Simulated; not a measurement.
**NbGa$_{3}$: do energies and stresses tell the same story?**

These are results of DFT PBE, scalar-relativistic, plane waves, PAW, not measurements.

Cutoff 420 eV; k points 16×16×16 on the computed 4-atom cell (Γ-centred); Gaussian smearing, width 0.10 eV; no spin polarisation.

Relaxed cell: I4/mmm, a = 3.825 Å, b = 3.825 Å, c = 8.801 Å, α = 90.00°, β = 90.00°, γ = 90.00°, 4 atoms in the primitive cell.

Energies at zero smearing and pressures from the stress tensor, at volumes with shape and atoms relaxed:
| V (Å³/atom) | E − E(first) (meV/atom) | P (GPa) |
| --- | --- | --- |
| 14.162 | 0.00 | 20.98 |
| 14.645 | -52.90 | 14.33 |
| 15.128 | -87.37 | 8.72 |
| 15.611 | -106.29 | 3.99 |
| 16.094 | -112.10 | 0.01 |
| 16.577 | -106.91 | -3.34 |
| 17.059 | -92.43 | -6.17 |
| 17.703 | -61.20 | -9.24 |

**Question.** Check P = −dE/dV between neighbouring volumes, and get the bulk modulus from the pressures alone.

**Answer.** With 1 eV/Å³ = 160.2 GPa:
| middle V (Å³/atom) | −ΔE/ΔV (GPa) | mean P (GPa) |
| --- | --- | --- |
| 14.404 | 17.554 | 17.655 |
| 14.887 | 11.438 | 11.524 |
| 15.369 | 6.280 | 6.354 |
| 15.852 | 1.928 | 1.997 |
| 16.335 | -1.723 | -1.669 |
| 16.818 | -4.804 | -4.756 |
| 17.381 | -7.774 | -7.705 |

The two differ by 0.10 GPa at most. The mean of two end pressures misses the average over a step by about ΔV² P″/12, up to 0.09 GPa here; with that taken off 0.01 GPa remains. Around V = 16.094 Å³/atom, the two neighbours give B = −V ΔP/ΔV = 16.094 × 7.33 / 0.966 = 122.2 GPa, against B0 = 121.5 GPa from the Birch–Murnaghan fit of the energies.

Cost: 9 runs of about 28 core-minutes in all, on Arm Neoverse V1 (shared hosts).